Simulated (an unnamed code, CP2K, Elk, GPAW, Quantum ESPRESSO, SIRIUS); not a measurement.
**AlRh: bulk modulus by level of theory**

```cif
data_structure
_symmetry_space_group_name_H-M 'P 1'
_symmetry_Int_Tables_number 1
_cell_length_a 2.9773
_cell_length_b 2.9773
_cell_length_c 2.9773
_cell_angle_alpha 90.000
_cell_angle_beta 90.000
_cell_angle_gamma 90.000
_cell_volume 26.39
loop_
_atom_site_label
_atom_site_type_symbol
_atom_site_fract_x
_atom_site_fract_y
_atom_site_fract_z
_atom_site_occupancy
Rh1 Rh 0.50000 0.50000 0.50000 1
Al1 Al 0.00000 0.00000 0.00000 1
```

The cell comes from a database or a generator and needn't be the stable form of this composition.

```tsv
rung	level	program and potentials	cutoff (eV)	k mesh	smearing	core time	chip	bulk modulus (GPa)	notes
GGA	PBEsol	unnamed code, all-electron LAPW, scalar-relativistic	-	9 × 9 × 9	fermi-dirac 0.05	51 s	Intel Xeon	212.2	-
LDA	LDA	GPAW, the program's PAW data sets (release 1.2.1) made for this functional	600	9 × 9 × 9	fermi-dirac 0.05	-	AMD EPYC 7R43 Zen 3	221.7	-
GGA	PBEsol	GPAW, PAW data sets generated for this functional	600	9 × 9 × 9	fermi-dirac 0.05	-	AMD EPYC 7R43 Zen 3	208.6	-
LDA	LDA	Quantum ESPRESSO, GBRV 1.5 LDA	612	9 × 9 × 9	fermi-dirac 0.05	-	Intel Xeon Platinum 8488C Sapphire Rapids	225.9	-
GGA	PBEsol	Quantum ESPRESSO, GBRV 1.5 PBEsol	612	9 × 9 × 9	fermi-dirac 0.05	-	Intel Xeon Platinum 8488C Sapphire Rapids	213.0	-
GGA	PBEsol	SIRIUS, PseudoDojo 0.4.1 PBEsol standard (scalar relativistic)	1202	9 × 9 × 9	fermi-dirac 0.05	-	Arm Neoverse V2	(a)	-
LDA	LDA	CP2K, GTH_POTENTIALS Rh GTH-PADE-q17, Al GTH-PADE-q3; TZVP-MOLOPT-PBE-GTH basis	-	9 × 9 × 9	fermi-dirac 0.1	-	Arm Neoverse V2	218.0	atomic basis
LDA	LDA	Elk, all-electron APW+lo, large basis	-	9 × 9 × 9	fermi-dirac 0.05	-	Arm Neoverse V1	(b)	-
meta-GGA	r2SCAN	CP2K, POTENTIAL_UZH Rh GTH-SCAN-q17, Al GTH-SCAN-q3; TZVP-MOLOPT-SCAN-GTH basis	-	9 × 9 × 9	fermi-dirac 0.05	-	Intel Xeon Platinum 8259CL Skylake/Cascade Lake	210.0	atomic basis
```

Times are single runs on shared hosts, so they are rough; meshes, cutoffs and the tasks' sizes weigh on the time. Task: equation of state. All rows: no spin polarisation. Smearing widths are in eV. For a metal such meshes aren't converged. Meshes are those of the run's cell of 2 atoms unless a note names another. Runs on faulty files, with rough fits or with known faults for this quantity aren't shown. PBE isn't shown for this crystal. No row holds spin-orbit coupling.

Task: Estimate the values left out from the other rows.

Result: (a) 213.1 GPa; (b) 225.4 GPa.

The version of Quantum ESPRESSO was 7.5.
